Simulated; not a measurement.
A run of the program is set up as follows.

File input.yaml:

```yaml
crystal:
  lattice:
    - [1.3459330638, 0.7770748167, 4.2939193827]
    - [-1.3459330638, 0.7770748167, 4.2939193827]
    - [0.0, -1.5541496334, 4.2939193827]
  atoms:
    - { symbol: Pd, position: [0.5, 0.5, 0.5] }
    - { symbol: Co, position: [0.0, 0.0, 0.0], spin: 2.0 }
kpoints:
  mp_grid: { grid: [11, 11, 11] }
scf:
  occupations: { method: fermi_dirac, width: 0.05 }
hamiltonian:
  xc: pbesol
  pseudopotentials: { kind: all_electron, lapw: { basis_error: 0.001 } }
magnetization:
  spin_polarized: true
output:
  forces: true
  stress: true
relax:
  f_tol: 0.02
  max_steps: 60
  cell: {}
```

Potentials or basis: all-electron LAPW, scalar-relativistic.

Launch:

```bash
$ dft run input.yaml --threads 2 --pin off --max-ram 6144MiB --backend cpu --events-out ev --progress --plain --runs-dir out
```

Problem. Predict the space group after relaxing (to 0.05 Å).

Solution. R-3m (No. 166).

Problem. What does it give for the site moments?

Solution. Pd +0.31; Co +1.94 μB.

Problem. Estimate the net moment.

Solution. 2.17 μB per cell.

Final structure:
```yaml
crystal:
  lattice:
    - [1.31944, 0.76178, 4.23357]
    - [-1.31944, 0.76178, 4.23357]
    - [0.00000, -1.52356, 4.23357]
  atoms:
    - { symbol: Pd, position: [0.50000, 0.50000, 0.50000] }
    - { symbol: Co, position: [0.00000, 0.00000, 0.00000] }
```

The PBEsol cell relaxation behind this (2 atoms in its input) took 57 s (wall time) on 2 threads of AMD EPYC 9R45 (Zen 5), with a peak memory of 0.98 GiB. The host was shared, so the time is rough. The program was a development build.
